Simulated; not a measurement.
# ZrTiN2 (R-3m): single point with PBEsol

Aim: the single point of ZrTiN2 with PBEsol.

All numbers are computed with an electronic-structure code; they aren't measurements. Logs are shortened: lines on timing, memory, paths and dates and some standing lists are left out, and cuts for length are marked.

### 1 The structure

Symmetry: R-3m, No. 166, trigonal system. The conventional cell has a = 3.148 Å, b = 3.148 Å, c = 15.354 Å, α = 90.00°, β = 90.00°, γ = 120.00°. Zr (site symmetry -3m) is surrounded by 6 N at 2.28 Å. Ti (site symmetry -3m) has 6 N at 2.17 Å as nearest neighbours. Around N (site symmetry 3m) lie 3 Ti at 2.17 Å and 3 Zr at 2.28 Å.

The cell comes from a database or a generator and needn't be the stable form of this composition.

### 2 Single point, PBEsol

Input file input.yaml:

```yaml
crystal:
  lattice:
    - [1.5739121241, 0.9086985885, 5.1181518042]
    - [-1.5739121241, 0.9086985885, 5.1181518042]
    - [0.0, -1.8173971771, 5.1181518042]
  atoms:
    - { symbol: Zr, position: [0.5, 0.5, 0.5] }
    - { symbol: Ti, position: [0.0, 0.0, 0.0] }
    - { symbol: "N", position: [0.256326, 0.256326, 0.256326] }
    - { symbol: "N", position: [0.743674, 0.743674, 0.743674] }
kpoints:
  mp_grid: { grid: [6, 6, 6] }
scf:
  occupations: { method: fermi_dirac, width: 0.03 }
hamiltonian:
  xc: pbesol
  pseudopotentials: { kind: all_electron, lapw: { basis_error: 0.002 } }
output:
  forces: true
  stress: true
  eigenvalues: true
```

Potentials or basis: all-electron LAPW, scalar-relativistic.

Started as:

```
dft run input.yaml --threads 2 --pin off --max-ram 8192MiB --backend cpu --events-out ev --progress --plain --runs-dir out
```

Standard output:

```text
Warning: RAYON_NUM_THREADS=2 ignored (pool sized by the plan → 2); use --threads N
LAPW: plane waves up to 8.898 Å⁻¹, error target 2.0e-3 eV per atom; small_component_spin mean_spin; N in spheres of 0.975 Å, 7 of its electrons in bands, Dirac shells []; Ti in spheres of 1.193 Å, 18 of its electrons in bands, Dirac shells []; Zr in spheres of 1.193 Å, 30 of its electrons in bands, Dirac shells [] (how accurate: hamiltonian.pseudopotentials.lapw.basis_error, Limitations)
Engine: dft, aarch64-unknown-linux-gnu
Pseudopotentials: kind: all_electron
Pseudopotential: Zr, LAPW, valence charge 30, lapw/all_electron/scalar/gaussian/Zr, Koelling and Harmon's equation, gaussian nucleus
Pseudopotential: Ti, LAPW, valence charge 18, lapw/all_electron/scalar/gaussian/Ti, Koelling and Harmon's equation, gaussian nucleus
Pseudopotential: N, LAPW, valence charge 7, lapw/all_electron/scalar/gaussian/N, Koelling and Harmon's equation, gaussian nucleus
Functional definition: PBEsol
  exchange = pbesol_x
  correlation = pbesol_c
Crystal: 4 atoms, lattice volume = 43.920 Å³
Basis set: ecut = 301.6379436201879 eV, 525 PW (Γ), FFT grids on a1−a3, a2−a3, a3, exchange–correlation at level 2
Bands: 38, of which v1, the nominal top of the filled ones, is band 31 counted from 1 (30 counted from 0)
Symmetry: 12 space group operations
Space group: R-3m (ITA 166), of the structure as read, at distance tolerance 3.5e-5 Å
k-points: 32 of 216
Non-local potential: Zr, projectors of the file, none
Non-local potential: Ti, projectors of the file, none
Non-local potential: N, projectors of the file, none
Initial density: superposition of atomic densities (chi_scale 0.1, normalization cell, long waves kept (reshape's long-wave potential 0.08 eV rms))
Initial wavefunctions: plane waves of lowest kinetic energy (no species holds an atomic orbital)
Functional: x = pbesol(κ = 0.804, μ = 0.12345679012345678), c = pbesol(β = 0.046)
iter 1 solved again at ethr=1.60e-2 eV; its pass at ethr=1.00e-1 eV (dr2=9.91e0 eV) is discarded
SCF iter   1: F=—  HF=-124060.320028 eV  |F-HF|=—  |Δ(HF+E_count)|=         —  Δρ=1.32e-1  dr2=9.91e0  ethr=1.60e-2  ⟨swp⟩=2.0  Hψ=7869  notcnv=0
preconditioner: auto → Resta (q_TF=auto, 2.890 Å⁻¹)  ε∞=4.1  [insulator: Δε(μ)=0.151 eV  Ē_g=15.698 eV  σ=0.030 eV  W_gap=0.54  n_scr=22 (ndim 8)  ℏωp=27.4 eV  f_vac=0.000  D(μ)=0.91/eV (n_scr^D=2)  ε∞_Penn≈4.1]
SCF iter   2: F=—  HF=-124058.247495 eV  |F-HF|=—  |Δ(HF+E_count)|=    2.07e0  Δρ=8.81e-2  dr2=7.46e0  ethr=1.60e-2  ⟨swp⟩=3.0  Hψ=3535  notcnv=0
SCF iter   3: F=—  HF=-124056.551005 eV  |F-HF|=—  |Δ(HF+E_count)|=    1.70e0  Δρ=4.35e-2  dr2=1.48e0  ethr=1.20e-2  ⟨swp⟩=2.4  Hψ=3377  notcnv=0
SCF iter   4: F=—  HF=-124056.278393 eV  |F-HF|=—  |Δ(HF+E_count)|=   2.73e-1  Δρ=2.32e-2  dr2=3.26e-1  ethr=2.39e-3  ⟨swp⟩=2.0  Hψ=3808  notcnv=0
SCF iter   5: F=—  HF=-124056.296127 eV  |F-HF|=—  |Δ(HF+E_count)|=         —  Δρ=1.71e-2  dr2=2.08e-1  ethr=5.26e-4  ⟨swp⟩=3.0  Hψ=3913  notcnv=0
the basis was enlarged: its passes take 30.7 KiB over the memory plan, 2 of 2 planned eigensolver slots
iter 6 solved again at ethr=2.14e-5 eV; its pass at ethr=3.35e-4 eV (dr2=1.33e-2 eV) is discarded
SCF iter   6: F=—  HF=-124056.223422 eV  |F-HF|=—  |Δ(HF+E_count)|=   7.27e-2  Δρ=4.97e-3  dr2=1.33e-2  ethr=2.14e-5  ⟨swp⟩=2.0  Hψ=5948  notcnv=0
SCF iter   7: F=—  HF=-124056.217043 eV  |F-HF|=—  |Δ(HF+E_count)|=   6.38e-3  Δρ=5.60e-4  dr2=3.03e-4  ethr=2.14e-5  ⟨swp⟩=2.4  Hψ=3826  notcnv=0
SCF iter   8: F=—  HF=-124056.216974 eV  |F-HF|=—  |Δ(HF+E_count)|=   6.83e-5  Δρ=1.99e-4  dr2=3.96e-5  ethr=4.89e-7  ⟨swp⟩=2.0  Hψ=3601  notcnv=0
SCF iter   9: F=—  HF=-124056.216969 eV  |F-HF|=—  |Δ(HF+E_count)|=   5.59e-6  Δρ=1.18e-4  dr2=1.11e-5  ethr=6.39e-8  ⟨swp⟩=2.0  Hψ=3601  notcnv=0
SCF iter  10: F=—  HF=-124056.216965 eV  |F-HF|=—  |Δ(HF+E_count)|=   3.43e-6  Δρ=1.86e-5  dr2=3.23e-7  ethr=1.80e-8  ⟨swp⟩=2.1  Hψ=3607  notcnv=0
SCF iter  11: F=-124056.216965 eV  HF=-124056.216965 eV  |F-HF|=1.09e-9  |Δ(HF+E_count)|=   6.58e-8  Δρ=2.73e-6  dr2=3.45e-9  ethr=5.22e-10  ⟨swp⟩=2.0  Hψ=3601  notcnv=0
SCF 1 converged in 11 iterations: F = -124056.216965 eV  dr2 = 3.45e-9
SCF converged after 11 iterations
Free energy (F): -124056.216965 eV
Harris-Foulkes:  -124056.216965 eV  (|F-HF|=1.09e-9)
Internal energy: -124056.212314 eV  (E = F + TS)
E sigma→0 (E₀):  -124056.214640 eV
Entropy (-TS):   -0.004651 eV (-1.163 meV/atom)
Fermi energy:    18.140850 eV
--- Per-component energies (eV) ---
  E_band       = -8082.923926
  E_kinetic    = 127471.194281
  E_xc         = -4542.660969
  E_electrostatic = -246984.745626  (all electrons and nuclei)
  E_smearing   = -0.004651  (= −TS)
  E_closure    = 0.000000  (closes the sum)
  E_atoms      = -124016.423388  (free atoms, spherical and without spin; not in F)
  Σ components = -124056.216965   (vs F -124056.216965, Δ=0.00e0)
  Basis errors (estimates in eV, not in F): energy 5.7e-4 per atom: plane waves 5.1e-4 (2.9e-4 summed), levels above the bands 2.9e-60, relativity 2.6e-8, radial functions 6.1e-5, core shells 4.8e-7; eigenvalues (radial functions only) 2.8e-6; not estimated: angular momenta, meshes, grids; target (lapw.basis_error) 2.0e-3; muffin-tin radii N 0.975 Å, Ti 1.193 Å, Zr 1.193 Å
--- Forces (eV/Å), atoms counted from 1 ---
  atom   1  Zr     0.00000000     0.00000000     0.00000000
  atom   2  Ti    -0.00000000     0.00000000    -0.00000000
  atom   3  N     -0.00000000     0.00000000    -0.25890125
  atom   4  N      0.00000000    -0.00000000     0.25890125
  max |Σ_I F_I| component: 5.55e-17 eV/Å
--- Stress (GPa, compression-positive) ---
      -10.619326       0.000000      -0.000000
        0.000000     -10.619326      -0.000000
       -0.000000      -0.000000     -10.235243
  P = ⅓ Tr σ = -10.4913 GPa (-104.913 kbar)
--- Band table (eV; the first three rows and the last of 32) ---
  k-point 0: bands = ["-421.1167", "-421.1167", "-421.1021", "-380.5722", "-357.7098", "-357.7098", "-293.7010", "-293.7007", "-293.7007", "-151.1322", "-151.1322", "-151.1296", "-151.1294", "-151.1294", "-39.5452", "-31.2517", "-15.9825", "-15.7816", "-15.7816", "-9.5814", "-8.9180", "-8.9180", "1.6059", "4.0038", "10.3743", "12.6065", "12.6065", "15.7866", "15.7866", "15.8653", "17.5438", "17.5438", "17.5653", "19.0180", "19.0180", "20.4529", "20.5824", "20.5824"]
  k-point 1: bands = ["-421.1167", "-421.1167", "-421.1021", "-380.5722", "-357.7098", "-357.7098", "-293.7010", "-293.7007", "-293.7007", "-151.1322", "-151.1322", "-151.1296", "-151.1294", "-151.1293", "-39.5361", "-31.2190", "-15.9621", "-15.8608", "-15.7987", "-9.5235", "-9.2106", "-8.9771", "2.0570", "3.7060", "10.9834", "12.8329", "12.8401", "13.7520", "14.8705", "14.9686", "17.3657", "18.5019", "18.5913", "19.5122", "19.6060", "20.3255", "20.6059", "20.8610"]
  k-point 2: bands = ["-421.1167", "-421.1167", "-421.1021", "-380.5722", "-357.7098", "-357.7098", "-293.7010", "-293.7007", "-293.7007", "-151.1322", "-151.1322", "-151.1296", "-151.1294", "-151.1293", "-39.5178", "-31.1528", "-16.0170", "-15.9204", "-15.8326", "-9.7558", "-9.3987", "-9.0931", "2.8117", "3.3782", "11.7170", "11.9803", "13.0311", "13.2368", "13.7549", "14.1008", "17.2365", "18.5716", "19.4063", "19.7404", "20.7783", "21.1092", "21.3864", "21.5491"]
  k-point 31: bands = ["-421.1167", "-421.1167", "-421.1021", "-380.5722", "-357.7098", "-357.7098", "-293.7010", "-293.7007", "-293.7007", "-151.1322", "-151.1322", "-151.1296", "-151.1294", "-151.1294", "-39.5451", "-31.2527", "-15.9656", "-15.7815", "-15.7815", "-9.6355", "-8.9186", "-8.9186", "2.6731", "2.7357", "12.5682", "12.6967", "13.5891", "13.5891", "13.8576", "13.8576", "18.3930", "18.3930", "18.5680", "18.8150", "19.3717", "19.3717", "21.4744", "21.4744"]
```

Wall time 10 s (2 threads of Arm Neoverse V1, shared host); peak memory 0.37 GiB.

Results:

```
Free energy            : -124056.2170 eV
Pressure               : -10.5 GPa
Largest force          : 0.259 eV/Å
Band gap on the k mesh : none (metal or under the smearing width)
```

Forces on the atoms (eV/Å):
```
Zr   0.000  0.000  0.000
Ti   0.000  0.000  0.000
N    0.000  0.000 -0.259
N    0.000  0.000  0.259
```

Stress tensor (GPa, compression positive):
```
-10.62   0.00   0.00
  0.00 -10.62   0.00
  0.00   0.00 -10.24
```

Caveat: the k mesh is coarse (spacing up to 0.39 Å⁻¹), so the values aren't converged; the k mesh is thin for a metal, which can move the energy by tens of meV per atom.
